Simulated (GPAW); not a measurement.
Runs of GPAW 26.7.0 on MoN2. Symmetry: C2/m, No. 12, monoclinic system. Conventional cell: a = 10.729 Å, b = 3.738 Å, c = 4.185 Å, α = 90.00°, β = 112.27°, γ = 90.00°. Mo (site symmetry m) has 4 N at 1.84 to 2.01 Å as nearest neighbours. N (site symmetry m) is surrounded by 2 Mo at 1.84 to 2.01 Å. N (site symmetry m) is surrounded by 3 Mo at 1.97 to 2.16 Å. The cell comes from a database or a generator and needn't be the stable form of this composition.

```tsv
task	level	potentials or basis	k mesh	cutoff (eV)	maxiter	band path	band points	convergence	mesh quality	gap on the mesh (eV)	pressure (GPa)	largest force (eV/Å)
band structure	PBEsol	PAW data sets generated in the run's folder for this functional, pw	5 × 5 × 5	800	150	XGY,LGZ,NGM,RG	100	-	not flagged	-	-11.1	(b)
single point	PBE	GPAW PAW data sets (gpaw-data 1.2.1), pw	5 × 5 × 4	600	120	-	-	default	coarse	none	-11.5	0.44
band structure	PBE	GPAW PAW data sets (gpaw-data 1.2.1), pw	5 × 5 × 5	800	150	XGY,LGZ,NGM,RG	100	-	not flagged	-	(a)	0.44
band structure	LDA	the program's PAW data sets (release 1.2.1) made for this functional, pw	5 × 5 × 5	800	150	XGY,LGZ,NGM,RG	100	-	not flagged	-	-16.8	1.00
single point	LDA	the program's PAW data sets (release 1.2.1) made for this functional, pw	5 × 5 × 4	600	120	-	-	default	coarse	none	-23.7	(c)
```

Alike in all rows: no spin polarisation; cell as given; smearing fermi-dirac 0.05 eV.

Task: Fill in the values left out.

Result: (a) -5.0; (b) 0.63; (c) 0.99.

Caveats: some runs use coarse meshes; the cutoff is short for stress and forces, so pressures can be off by a GPa or more (some runs); forces of over 1 eV/Å show positions far from the minimum, so gaps and moduli don't describe the material at rest (some runs); so large a pressure means that the cell lies far from this level's equilibrium, or that cutoff or potentials fall short (some runs).

A k mesh can miss the band edges, and the runs leave out spin-orbit coupling on Mo.

A gap of «none» marks a metal or a gap under the smearing width.

Not every run made on this cell is shown here.

Wall time of the runs with 6 atoms in the input: LDA single point, 1.8 min; PBE single point, 1.8 min; PBEsol band structure, 7.9 min; PBE band structure, 8.9 min; LDA band structure, 9.4 min. They ran on one thread of Arm Neoverse V1 or Arm Neoverse V2. This isn't a like-for-like benchmark. The hosts were shared with other jobs, which can slow a run.
